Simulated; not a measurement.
Method: DFT PBE, scalar-relativistic, plane waves, PAW. Settings: cutoff 420 eV, Γ-centred meshes spaced at most about 0.3 Å⁻¹, and about 0.25 Å⁻¹ or finer for metals (2π included), Gaussian smearing. No spin polarisation.

These are static total energies at zero pressure.

Two relaxed structures of CaP3:

A.

Space group Cm (No. 8). a = 8.993 Å, b = 4.378 Å, c = 5.947 Å, α = 90.00°, β = 124.38°, γ = 90.00°
| atom | site | symmetry | x | y | z |
| --- | --- | --- | --- | --- | --- |
| Ca | 2a | m | 0.0916 | 0.0000 | 0.8530 |
| P | 2a | m | 0.8761 | 0.5000 | 0.4438 |
| P | 2a | m | 0.1561 | 0.5000 | 0.5891 |
| P | 2a | m | 0.7445 | 0.0000 | 0.3109 |

B.

Space group P-1 (No. 2). a = 5.609 Å, b = 5.639 Å, c = 5.691 Å, α = 70.15°, β = 79.67°, γ = 74.63°
```json
{"atom": "Ca", "site": "2i", "symmetry": "1", "x": "0.6754", "y": "0.6429", "z": "0.6485"}
{"atom": "P", "site": "2i", "symmetry": "1", "x": "0.5988", "y": "0.7998", "z": "0.1023"}
{"atom": "P", "site": "2i", "symmetry": "1", "x": "0.0042", "y": "0.2001", "z": "0.9989"}
{"atom": "P", "site": "2i", "symmetry": "1", "x": "0.1270", "y": "0.8213", "z": "0.6055"}
```

**Question.** Which is lower in energy, and by how much?

**Answer.** B is lower, by 238 meV/atom. A has space group Cm (No. 8), 24.2 Å³/atom and no gap on its mesh; B has space group P-1 (No. 2), 20.3 Å³/atom and a gap of 0.08 eV. Counting P atoms around Ca (those within 1.25 times the shortest such distance or 1.15 times the sum of covalent radii), A and B both have Ca 9. A and B both hold P–P nets. The denser one is the lower, and pressure would at first widen the difference. Origin: A, invented; B, reached from a Materials Project cell.

In Cm an odd number of electrons in the primitive cell allows no gap without spin; a larger cell or a magnetic state could open one. Cells relaxed within their symmetry can be saddle points.
